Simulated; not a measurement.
Runs of the program on SnS. It takes space group Pnma (No. 62, orthorhombic). Conventional cell: a = 11.200 Å, b = 3.987 Å, c = 4.334 Å, α = 90.00°, β = 90.00°, γ = 90.00°. Around Sn (site symmetry m) lie 3 S at 2.63 to 2.67 Å. Around S (site symmetry m) lie 3 Sn at 2.63 to 2.67 Å.

```tsv
task	level	cell	smearing	points for each segment of the path	gap on the mesh (eV)	pressure (GPa)	relaxed volume (Å³/atom)	largest force (eV/Å)
relaxation of cell and atoms	LDA	relaxed	fermi-dirac 0.05 eV	-	(d)	0.0	22.73	-
band structure	LDA	as given	fermi-dirac 0.05 eV	10	(b)	(a)	-	0.07
band structure	PBEsol	as given	fermi-dirac 0.05 eV	10	0.89	-0.8	-	0.07
relaxation of cell and atoms	BLYP	relaxed	fermi-dirac 0.05 eV	-	1.64	0.0	32.46	-
relaxation of cell and atoms	RPBE+D4	relaxed	fermi-dirac 0.05 eV	-	0.68	0.0	(c)	-
single point	PBE	as given	gaussian 0.012 eV	-	0.95	2.3	-	0.13
relaxation of cell and atoms	RPBE+D3(BJ)	relaxed	fermi-dirac 0.05 eV	-	none	0.0	18.84	0.01
```

Alike in all rows: potentials or basis built-in PAW; no spin polarisation; k mesh 3 × 7 × 6; cutoff (eV) 420.

Problem. Fill in the values left out.

Solution. (a) -2.4; (b) 0.93; (c) 23.15; (d) 0.64.

Caveats: spin-orbit coupling is left out, which moves the levels of the heavy elements (some runs); the PAW data sets come from PBE, with cores solved anew for the run's functional, which leaves a small shift of forces and pressure (some runs); odd divisions of the mesh miss points on the zone boundary, where band edges often lie, so the gap on the mesh can be too wide (some runs); the plane-wave basis is chosen anew once the cell has moved, so the energies of steps on either side of that aren't comparable (some runs); the k mesh misses the band edges, so the gap on the mesh is wider than the one along the path (some runs); the volume moved by over 15 % (some runs); this functional lacks dispersion, which binds the layers, so the pressure and a relaxed spacing across them are unreliable, and here the layers came unbound (some runs).

A k mesh can miss the band edges, and the runs leave out spin-orbit coupling on Sn.

A gap of «none» marks a metal or a gap under the smearing width.

Wall-clock times with 8 atoms in the input: PBE single point, 5.8 s; PBEsol band structure, 20 s; LDA band structure, 26 s; LDA cell relaxation, 46 s; RPBE+D3(BJ) cell relaxation, 52 s; RPBE+D4 cell relaxation, 57 s; BLYP cell relaxation, 90 s. They ran on 4 threads of Intel Xeon at 2.7 GHz. Launch command: `dft run input.yaml --threads 4 --pin off --max-ram 11264MiB --backend cpu --events-out ev --progress --plain --runs-dir out`. The times give a sense of scale, and aren't a controlled comparison. The hosts were shared with other jobs. The program was a development build.
